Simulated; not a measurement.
LuPd$_{3}$: levels along high-symmetry lines

```
Lu Pd
1.0
     4.02900    0.00000    0.00000
     0.00000    4.02900    0.00000
     0.00000    0.00000    4.02900
Lu Pd
1 3
Direct
  0.00000 0.00000 0.00000
  0.00000 0.50000 0.50000
  0.50000 0.00000 0.50000
  0.50000 0.50000 0.00000
```

Atom numbers follow the list: Lu1, Pd2, Pd3, Pd4.

The cell comes from COD entry 1523562, which wasn't checked; take it as a given geometry.

Spin polarisation is left out, and whether a magnetic state lies lower isn't shown here.

Spin–orbit coupling is left out, though it moves levels of the heavy atoms by tenths of an eV or more.

All numbers below come from DFT, PBE, all-electron LAPW, scalar-relativistic.

The runs use a Γ-centred 10×10×10 k mesh, Fermi–Dirac smearing of 0.05 eV, basis error target 1 meV/atom, no spin polarisation.

Points in fractions of the reciprocal vectors of this cell: Γ (0, 0, 0), X (0, 0.5, 0), M (0.5, 0.5, 0), R (0.5, 0.5, 0.5). The path joins them by straight lines in the order Γ–X–M–Γ–R–X–R–M; legs that retrace an earlier one aren't tabulated. Energies are in eV from the Fermi level.

(1) Metal or insulator at this level of theory?

(2) Tabulate bands 58 to 65, counted from the lowest band of the run, along the path.

Answers

(1) No gap opens: metallic or semimetallic.

(2) 
| k (1/Å) | point | band 58 | band 59 | band 60 | band 61 | band 62 | band 63 | band 64 | band 65 |
| --- | --- | --- | --- | --- | --- | --- | --- | --- | --- |
| 0.00 | Γ | -0.96 | -0.40 | 0.05 | 0.05 | 0.05 | 3.59 | 3.59 | 3.59 |
| 0.11 |  | -0.96 | -0.43 | -0.07 | -0.07 | 0.05 | 3.03 | 3.60 | 3.60 |
| 0.22 |  | -0.94 | -0.53 | -0.37 | -0.37 | 0.05 | 2.14 | 3.56 | 3.56 |
| 0.33 |  | -0.93 | -0.78 | -0.78 | -0.69 | 0.05 | 1.18 | 3.40 | 3.40 |
| 0.45 |  | -1.20 | -1.20 | -1.00 | -0.81 | 0.05 | 0.24 | 3.14 | 3.14 |
| 0.56 |  | -1.51 | -1.51 | -1.21 | -0.82 | -0.60 | 0.05 | 2.88 | 2.88 |
| 0.67 |  | -1.59 | -1.59 | -1.41 | -1.24 | -0.81 | 0.05 | 2.69 | 2.69 |
| 0.78 | X | -1.59 | -1.59 | -1.51 | -1.50 | -0.80 | 0.05 | 2.62 | 2.62 |
| 0.89 |  | -1.76 | -1.58 | -1.49 | -1.29 | -0.84 | -0.03 | 2.59 | 2.68 |
| 1.00 |  | -1.81 | -1.58 | -1.46 | -1.04 | -0.96 | -0.24 | 2.51 | 2.84 |
| 1.11 |  | -1.90 | -1.56 | -1.45 | -1.15 | -0.84 | -0.52 | 2.40 | 2.89 |
| 1.23 |  | -2.02 | -1.53 | -1.50 | -1.38 | -0.80 | -0.71 | 2.28 | 2.61 |
| 1.34 |  | -2.13 | -1.68 | -1.59 | -1.49 | -1.06 | -0.70 | 2.18 | 2.35 |
| 1.45 |  | -1.93 | -1.93 | -1.73 | -1.46 | -1.24 | -0.80 | 2.13 | 2.17 |
| 1.56 | M | -2.04 | -1.80 | -1.80 | -1.44 | -1.30 | -0.89 | 2.11 | 2.11 |
| 1.72 |  | -1.93 | -1.87 | -1.76 | -1.49 | -1.17 | -0.71 | 2.10 | 2.26 |
| 1.87 |  | -1.73 | -1.67 | -1.62 | -1.52 | -0.89 | -0.35 | 2.09 | 2.60 |
| 2.03 |  | -1.70 | -1.50 | -1.33 | -1.17 | -0.58 | 0.13 | 2.14 | 2.99 |
| 2.19 |  | -1.31 | -1.15 | -1.08 | -0.84 | -0.32 | 0.91 | 2.31 | 3.45 |
| 2.35 |  | -1.00 | -0.88 | -0.59 | -0.55 | -0.12 | 1.96 | 2.62 | 3.62 |
| 2.50 |  | -0.97 | -0.47 | -0.17 | -0.14 | 0.01 | 3.00 | 3.11 | 3.61 |
| 2.66 | Γ | -0.96 | -0.40 | 0.05 | 0.05 | 0.05 | 3.59 | 3.59 | 3.59 |
| 2.86 |  | -1.00 | -0.51 | -0.25 | -0.25 | -0.02 | 2.97 | 3.13 | 3.13 |
| 3.05 |  | -1.11 | -0.99 | -0.99 | -0.89 | -0.11 | 1.83 | 2.73 | 2.73 |
| 3.24 |  | -1.79 | -1.44 | -1.25 | -1.25 | -0.17 | 0.85 | 2.49 | 2.49 |
| 3.43 |  | -1.98 | -1.98 | -1.41 | -1.41 | -0.22 | 0.42 | 2.29 | 2.29 |
| 3.63 |  | -1.89 | -1.33 | -1.33 | -1.20 | -0.25 | 0.65 | 2.07 | 2.07 |
| 3.82 |  | -1.91 | -0.66 | -0.66 | -0.27 | 0.12 | 1.20 | 1.79 | 1.79 |
| 4.01 | R | -1.92 | -0.28 | -0.28 | -0.28 | 0.89 | 1.59 | 1.59 | 1.59 |
| 4.17 |  | -1.90 | -0.57 | -0.52 | -0.30 | 0.37 | 1.21 | 1.74 | 1.78 |
| 4.33 |  | -1.84 | -1.26 | -1.02 | -0.44 | -0.33 | 0.42 | 2.05 | 2.18 |
| 4.49 |  | -1.92 | -1.75 | -1.48 | -1.04 | -0.39 | -0.27 | 2.37 | 2.51 |
| 4.64 |  | -1.86 | -1.64 | -1.48 | -1.46 | -0.60 | -0.41 | 2.66 | 2.68 |
| 4.80 |  | -1.69 | -1.63 | -1.56 | -1.15 | -0.85 | -0.33 | 2.68 | 2.76 |
| 4.96 |  | -1.76 | -1.60 | -1.49 | -1.18 | -0.89 | -0.09 | 2.64 | 2.66 |
| 5.12 | X | -1.59 | -1.59 | -1.51 | -1.50 | -0.80 | 0.05 | 2.62 | 2.62 |
| 6.22 | R | -1.92 | -0.28 | -0.28 | -0.28 | 0.89 | 1.59 | 1.59 | 1.59 |
| 6.33 |  | -1.90 | -0.41 | -0.41 | -0.32 | 0.61 | 1.40 | 1.66 | 1.66 |
| 6.44 |  | -1.84 | -0.71 | -0.71 | -0.42 | 0.03 | 0.93 | 1.81 | 1.81 |
| 6.55 |  | -1.74 | -1.10 | -1.10 | -0.60 | -0.58 | 0.37 | 1.94 | 1.94 |
| 6.66 |  | -1.64 | -1.51 | -1.51 | -1.21 | -0.79 | -0.15 | 2.03 | 2.03 |
| 6.78 |  | -1.78 | -1.78 | -1.77 | -1.54 | -1.01 | -0.56 | 2.08 | 2.08 |
| 6.89 |  | -2.12 | -1.81 | -1.81 | -1.47 | -1.21 | -0.81 | 2.10 | 2.10 |
| 7.00 | M | -2.04 | -1.80 | -1.80 | -1.44 | -1.30 | -0.89 | 2.11 | 2.11 |

Timing: the run behind this (4 atoms in its input) took 1.7 min on one thread of Intel Xeon Platinum 8488C (Sapphire Rapids), with a peak memory of 0.86 GiB. The command was `dft run input.yaml --threads 1 --pin off --max-ram 4096MiB --backend cpu --events-out ev --progress --plain --runs-dir out`. The host was shared with other jobs. The program was a development build.
